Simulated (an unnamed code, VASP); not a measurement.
## Two plane-wave programs on Cr

```
CELL_PARAMETERS angstrom
-1.55731 1.55731 1.38427
1.55731 -1.55731 1.38427
1.55731 1.55731 -1.38427
ATOMIC_POSITIONS crystal
Cr 0.00000 0.00000 0.00000
```

Change from the starting cell: strain +0.080 along x and y, -0.040 along z, atoms carried along.

Alike in both runs: task single point; functional PBE; k mesh 24 × 24 × 24; occupations gaussian, width 0.15 eV; no spin polarisation.

|  | VASP | unnamed code |
| --- | --- | --- |
| version | VASP 6.6.1 | unnamed code |
| potentials or method | VASP PAW PBE potentials, release 64 (Cr_pv) | scalar-relativistic, plane waves, PAW |
| plane-wave cutoff (eV) | 520 | 420 |
| valence electrons in the cell | 12 | 14 |

|  | VASP | unnamed code | unnamed code less VASP |
| --- | --- | --- | --- |
| gap on the k mesh at the Fermi level (eV) | none | none | - |
| pressure (GPa) | -26.5 | -26.4 | +0.10 |
| largest component of the traceless stress (GPa) | 17.34 | 17.56 | +0.220 |

A gap of «none» marks a metal or a gap that the smearing closes. The two sets of potentials don't hold the same shells in valence.

Caveats: so large a pressure means that the cell lies far from this level's equilibrium, or that cutoff or potentials fall short (VASP); the run has no spin polarisation. Spin polarisation is off, so any magnetic state and its effect on volume and gap are missing.

How long it took:

|  | VASP | unnamed code |
| --- | --- | --- |
| wall time | not given | 6.4 s |
| run on | 1 core | 1 thread |
| processor | Intel Xeon Platinum 8559C (Emerald Rapids) | Arm Neoverse V2 |
| launch command | `mpirun -np 1 vasp_std > vasp.out` | `dft run input.yaml --threads 1 --pin off --max-ram 2560MiB --backend cpu --events-out ev --progress --plain --runs-dir out` |

Each run was timed once on a host shared with other jobs, which can slow it. A time includes anything else that the run computed. The unnamed code was a development build.
